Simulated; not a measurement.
Runs of the program on MnNi3. The structure is cubic, space group Pm-3m (No. 221). The conventional cell has a = 3.593 Å, b = 3.593 Å, c = 3.593 Å, α = 90.00°, β = 90.00°, γ = 90.00°. Around Ni (site symmetry 4/mmm) lie 8 Ni at 2.54 Å and 4 Mn at 2.54 Å. Around Mn (site symmetry m-3m) lie 12 Ni at 2.54 Å.

```csv
task,level,spin,fixed moment (μB),cell,k mesh,cutoff (eV),target pressure (GPa),atoms under strain,gap on the mesh (eV),pressure (GPa),moment (μB)
relaxation of cell and atoms,PBEsol,"collinear, ferromagnetic start",-,relaxed to 10 GPa,7 × 7 × 7,420,10,-,none,10.0,(c)
single point,PBEsol,"collinear, program default start",0.0,as given,6 × 6 × 6,420,-,-,-,-22.1,0.00
elastic constants,PBEsol,"collinear, ferromagnetic start",-,as given,6 × 6 × 6,420,-,relaxed,none,-12.9,4.79
relaxation of cell and atoms,PBEsol,"collinear, ferromagnetic start",-,relaxed to 2 GPa,7 × 7 × 7,420,2,-,none,2.0,4.47
single point,PBEsol,"collinear, ferromagnetic start",1.8,as given,6 × 6 × 6,420,-,-,-,-17.6,1.80
single point,PBEsol,"collinear, ferromagnetic start",8.8,as given,6 × 6 × 6,420,-,-,-,7.9,8.80
single point,PBEsol,"collinear, ferromagnetic start",10.5,as given,6 × 6 × 6,420,-,-,-,23.0,10.50
relaxation of cell and atoms,PBEsol,"collinear, ferromagnetic start",-,relaxed to 30 GPa,7 × 7 × 7,420,30,-,none,30.0,(b)
relaxation of cell and atoms,PBEsol,"collinear, ferromagnetic start",-,relaxed to 5 GPa,7 × 7 × 7,420,5,-,none,5.0,4.41
phonons,PBEsol,"collinear, ferromagnetic start",-,as given,6 × 6 × 6,420,-,-,none,-,4.79
single point,PBEsol,"collinear, ferromagnetic start",7.0,as given,6 × 6 × 6,420,-,-,-,(a),7.00
```

Alike in all rows: potentials or basis built-in PAW; smearing fermi-dirac 0.05 eV.

Q: Estimate the missing entries.

A: (a) -4.1; (b) 4.00; (c) 4.33.

Caveats: the PAW data sets come from PBE, with cores solved anew for the run's functional, which leaves a small shift of forces and pressure; the total moment is fixed, so each spin has its own Fermi level (some runs); the thresholds are loose for stress (some runs); the plane-wave basis is chosen anew once the cell has moved, so the energies of steps on either side of that aren't comparable (some runs); the cell is more than 3 GPa from zero pressure, which shifts response properties (some runs); elastic constants of metals need much finer meshes, so these are rough (some runs).

A gap of «none» marks a metal or a gap under the smearing width.

Wall-clock times: PBEsol single point (5 runs, 4 atoms), 2.5 to 4.3 s each; PBEsol cell relaxation (4 runs, 4 atoms), 29 to 35 s each; PBEsol elastic-constant run (4 atoms), 51 s; PBEsol phonon run, 83 s. They ran on 2 threads of Arm Neoverse V1 or Arm Neoverse V2. Launch command: `dft run input.yaml --threads 2 --pin off --max-ram 5632MiB --backend cpu --events-out ev --progress --plain --runs-dir out`. This isn't a like-for-like benchmark. The hosts were shared with other jobs. The program was a development build.
